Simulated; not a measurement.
Crystal: HgSe.

```
Hg Se
1.0
     0.00000    2.90461    2.90461
     2.90461    0.00000    2.90461
     2.90461    2.90461    0.00000
Hg Se
1 1
Direct
  0.00000 0.00000 0.00000
  0.50000 0.50000 0.50000
```

Measurements of this composition are mostly on another form, of space group No. 216.

| Quantity | Value |
| --- | --- |
| Program | unnamed code |
| Task | relaxation of cell and atoms |
| Functional | revPBE |
| Dispersion | D3(BJ) |
| Potentials or basis | built-in PAW |
| Cutoff | 420 eV (not typed: the program's choice for these potentials) |
| k mesh | 8 × 8 × 8 |
| Occupations | fermi-dirac, width 0.05 eV |
| Spin | no spin polarisation |

At the start: volume 24.51 Å³/atom.

Task: Where does the relaxation end?

Result: It ends after 5 steps and the volume is 22.91 Å³/atom (-6.5 %); space group Fm-3m (No. 225, to 0.05 Å).

The path:
```
step  energy change (eV)  largest force (eV/Å)  volume (Å³)
   1              0.0000                0.0000        49.01
   2             -0.0273                0.0000        44.06
   3             -0.0421                0.0000        46.07
   4             -0.0425                0.0000        45.81
   5             -0.0418                0.0000        45.81
```

Final structure:
```xyz
2
Lattice="0.0000 2.8400 2.8400 2.8400 0.0000 2.8400 2.8400 2.8400 0.0000" Properties=species:S:1:pos:R:3 pbc="T T T"
Hg    0.0000    0.0000    0.0000
Se    2.8400    2.8400    2.8400
```

Caveat: the plane-wave basis is chosen anew once the cell has moved, so the energies of steps on either side of that aren't comparable; pairwise dispersion overbinds metals, which lowers pressure and volume; the PAW data sets come from PBE, with cores solved anew for the run's functional, which leaves a small shift of forces and pressure.

Run time: the revPBE+D3(BJ) cell relaxation behind this (2 atoms in its input) took 5.7 s (wall time) on 2 threads of Arm Neoverse V1, with a peak memory of 0.34 GiB. Command: `dft run input.yaml --threads 2 --pin off --max-ram 5632MiB --backend cpu --events-out ev --progress --plain --runs-dir out`. The host was shared, so the time is rough. The program was a development build.
